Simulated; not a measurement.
# WO3: a single-point run

Aim: the field gradients at the nuclei of WO3, from a sound single-point run.

Program: an electronic-structure code. Level of theory: DFT, PBE, plane-wave PAW, default files, scalar-relativistic. These are calculated values, not measurements.

## Step 1: The structure to begin with

The structure is monoclinic, space group P2_1/c (No. 14). Conventional cell: a = 5.261 Å, b = 5.128 Å, c = 7.650 Å, α = 90.00°, β = 92.05°, γ = 90.00°. Around W (site symmetry 1) lie 6 O at 1.78 to 2.13 Å. Around O (site symmetry 1) lie 2 W at 1.79 to 2.05 Å. O (site symmetry 1) has 2 W at 1.85 to 2.02 Å as nearest neighbours. O (site symmetry 1) is surrounded by 2 W at 1.78 to 2.13 Å.

Structure file:

```
W O
1.0
     5.26100    0.00000    0.00000
     0.00000    5.12800    0.00000
    -0.27365    0.00000    7.64510
W O
4 12
Direct
  0.25630 0.26810 0.28820
  0.74370 0.76810 0.21180
  0.74370 0.73190 0.71180
  0.25630 0.23190 0.78820
  0.95800 0.03900 0.20200
  0.04200 0.53900 0.29800
  0.04200 0.96100 0.79800
  0.95800 0.46100 0.70200
  0.44200 0.95400 0.19900
  0.55800 0.45400 0.30100
  0.55800 0.04600 0.80100
  0.44200 0.54600 0.69900
  0.25500 0.32700 0.01200
  0.74500 0.82700 0.48800
  0.74500 0.67300 0.98800
  0.25500 0.17300 0.51200
```

## Step 2: Running it

File input.yaml:

```yaml
crystal:
  lattice:
    - [5.261, 0.0, 0.0]
    - [0.0, 5.128, 0.0]
    - [-0.2736528649, 0.0, 7.6451039306]
  atoms:
    - { symbol: W, position: [0.2563, 0.2681, 0.2882] }
    - { symbol: W, position: [0.7437, 0.7681, 0.2118] }
    - { symbol: W, position: [0.7437, 0.7319, 0.7118] }
    - { symbol: W, position: [0.2563, 0.2319, 0.7882] }
    - { symbol: O, position: [0.958, 0.039, 0.202] }
    - { symbol: O, position: [0.042, 0.539, 0.298] }
    - { symbol: O, position: [0.042, 0.961, 0.798] }
    - { symbol: O, position: [0.958, 0.461, 0.702] }
    - { symbol: O, position: [0.442, 0.954, 0.199] }
    - { symbol: O, position: [0.558, 0.454, 0.301] }
    - { symbol: O, position: [0.558, 0.046, 0.801] }
    - { symbol: O, position: [0.442, 0.546, 0.699] }
    - { symbol: O, position: [0.255, 0.327, 0.012] }
    - { symbol: O, position: [0.745, 0.827, 0.488] }
    - { symbol: O, position: [0.745, 0.673, 0.988] }
    - { symbol: O, position: [0.255, 0.173, 0.512] }
kpoints:
  mp_grid: { grid: [4, 4, 3] }
scf:
  occupations: { method: methfessel_paxton, width: 1.0 }
  max_iter: 80
hamiltonian:
  xc: pbe
  pseudopotentials: { kind: paw }
output:
  forces: true
  stress: true
  populations: true
  efg: { quadrupole_moments_barn: { O: -0.02558 }, contact_densities: true }
```

The run is started by

```bash
dft run input.yaml --threads 1 --pin off --max-ram 3072MiB --backend cpu --events-out ev --progress --plain --runs-dir out
```

What happens when this is run?

This run ends as converged, with warnings (gradients without spin orbit). That alone doesn't make the input a sound one.

The suspect setting: scf.occupations.method is methfessel_paxton; scf.occupations.width is 1.0. The width is far wider than usual, so occupations near the Fermi level are blurred and the entropy term grows.

Run again and compare: set scf.occupations.method to fermi_dirac and scf.occupations.width to 0.02.

Of two timed runs behind this (inputs of 16 atoms), the shorter took 26 s of wall time and the longer 33 s, on one thread of Arm Neoverse V2. The hosts were shared, and the program was a development build.
